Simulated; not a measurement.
RbCdF3 (Pm-3m) from a database of computed structures, relaxed with r2SCAN. Space group Pm-3m (No. 221), cubic; conventional cell a = 4.415 Å, 17.21 Å³ an atom. Rb has 12 F at 3.12 Å; Cd has 6 F at 2.21 Å; F has 2 Cd at 2.21 Å and 4 Rb at 3.12 Å.

The axes x, y and z are those of this cell:
```yaml
crystal:
  lattice:
    - [4.41459, 0.00000, 0.00000]
    - [0.00000, 4.41459, 0.00000]
    - [0.00000, 0.00000, 4.41459]
  atoms:
    - { symbol: Rb, position: [0.00000, 0.00000, 0.00000] }
    - { symbol: Cd, position: [0.50000, 0.50000, 0.50000] }
    - { symbol: F, position: [0.00000, 0.50000, 0.50000] }
    - { symbol: F, position: [0.50000, 0.00000, 0.50000] }
    - { symbol: F, position: [0.50000, 0.50000, 0.00000] }
```

Unstrained: PBE gives an indirect gap of 3.226 eV, from R to Γ; the least direct gap is 4.800 eV at Γ. r2SCAN gives an indirect gap of 3.957 eV, from R to Γ; the least direct gap is 5.621 eV at Γ. The HSE06 gap is indirect, 5.234 eV (R to Γ), below the direct gap of 7.004 eV at Γ. Meshes: PBE 6×6×6, r2SCAN 6×6×6, HSE06 4×4×4. Strains are changes of length per length. After each strain the atoms were relaxed again with r2SCAN within the symmetry that the strain leaves, so tilts or polar shifts that break it weren't tested; points keep the names that they have in the unstrained zone. Spin-unpolarised throughout; all numbers are computed.

(1) One strain changed the r2SCAN stress by xx +1.18, yy +4.39, zz +1.18 GPa (compression positive) and the gap by -0.060 eV (PBE), -0.065 eV (r2SCAN), -0.059 eV (HSE06). Which kind of strain was it, and roughly how large?

(2) Apply epitaxial +3.98 % in the xy plane, free normal strain -1.99 %. How far does the gap move, against the unstrained cell?

(3) Apply uniaxial +5.17 % along x, other directions held. How far does the gap move, against the unstrained cell?

## Answers

(1) Uniaxial -2.97 % along y, other directions held. The pattern of the stress gives the kind; the size needs the stiffness, so it is an estimate.

(2) PBE: the gap goes from 3.226 to 3.033 eV (-0.193 eV). r2SCAN: the gap goes from 3.957 to 3.749 eV (-0.208 eV). HSE06: the gap goes from 5.234 to 5.014 eV (-0.220 eV). The r2SCAN energy rises by 20.5 meV an atom.

(3) PBE: the gap goes from 3.226 to 3.051 eV (-0.175 eV). r2SCAN: the gap goes from 3.957 to 3.769 eV (-0.188 eV). HSE06: the gap goes from 5.234 to 5.035 eV (-0.199 eV). The r2SCAN energy rises by 14.7 meV an atom.

Spin-orbit coupling is left out.

The meshes of the hybrids are coarse, so their gaps aren't converged to the digits shown.

Wall-clock times with 5 atoms in the input: PBE single point (4 runs), 1.2 to 2.2 s each; r2SCAN single point (4 runs), 3.1 to 5.7 s each; HSE06 single point (4 runs), 25 to 32 s each. They ran on 4 threads of Arm Neoverse V1. Launch command: `dft run input.yaml --threads 4 --pin off --max-ram 4608MiB --backend cpu --events-out ev --progress --plain --runs-dir out`. The times give a sense of scale, and aren't a controlled comparison. The hosts were shared, so the times are rough. The program was a development build.
